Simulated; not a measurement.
TlNiF3:

```
Tl Ni F
1.0
     4.08736    0.00000    0.00000
     0.00000    4.08736    0.00000
     0.00000    0.00000    4.08736
Tl Ni F
1 1 3
Direct
  0.50000 0.50000 0.50000
  0.00000 0.00000 0.00000
  0.00000 0.00000 0.50000
  0.00000 0.50000 0.00000
  0.50000 0.00000 0.00000
```

The cell comes from a database or a generator and needn't be the stable form of this composition.

| Item | Value |
| --- | --- |
| Program | unnamed code |
| Task | single point |
| Functional | PBE |
| Potentials or basis | built-in PAW |
| Cutoff | 420 eV (not typed: the program's choice for these potentials) |
| k mesh | 7 × 7 × 7 |
| Occupations | fermi-dirac, width 0.05 eV |
| Spin | collinear spin, ferromagnetic start |
| Starting moments | [0.0, 1.0, 0.0, 0.0, 0.0] μB |

On this cell: pressure 4.5 GPa; largest force zero by symmetry; net moment 2.00 μB per cell; site moments Tl -0.00; Ni +1.69; F +0.08 μB; band gap on the k mesh 0.71 eV, indirect (least direct gap 1.00 eV).

The same run follows on a disturbed copy (atoms moved at random, drawn with an rms of 0.05 Å):

```
CELL_PARAMETERS angstrom
4.08736 0.00000 0.00000
0.00000 4.08736 0.00000
0.00000 0.00000 4.08736
ATOMIC_POSITIONS crystal
Tl 0.49233 0.50061 0.50734
Ni 0.00072 0.99328 0.99877
F 0.00552 0.00666 0.49626
F 0.99764 0.49355 0.00292
F 0.50035 0.99559 0.00696
```

Question: What changes?

Answer: The energy moves by +1.5 meV/atom; pressure 4.5 GPa; largest force 0.168 eV/Å; net moment 2.00 μB per cell; site moments Tl -0.00; Ni +1.69; F +0.08 μB; band gap on the k mesh 0.71 eV, indirect (least direct gap 1.00 eV).

Forces on the atoms (eV/Å):
```
Tl   0.080 -0.033 -0.052
Ni  -0.044  0.041 -0.009
F   -0.058 -0.083  0.134
F    0.006  0.068 -0.020
F    0.016  0.007 -0.053
```

Caveats: odd divisions of the mesh miss points on the zone boundary, where band edges often lie, so the gap on the mesh can be too wide; spin-orbit coupling is left out, which as a rule narrows the gap of such compounds by several tenths of an eV; a cell with one magnetic atom can't hold antiferromagnetic order, which such compounds often take.

A k mesh can miss the band edges.

Of two timed runs behind this (PBE single point; inputs of 5 atoms), the shorter took 5.8 s of wall time and the longer 88 s, on 2 threads of Arm Neoverse V1. Launch command: `dft run input.yaml --threads 2 --pin off --max-ram 5120MiB --backend cpu --events-out ev --progress --plain --runs-dir out`. The hosts were shared, and the program was a development build.
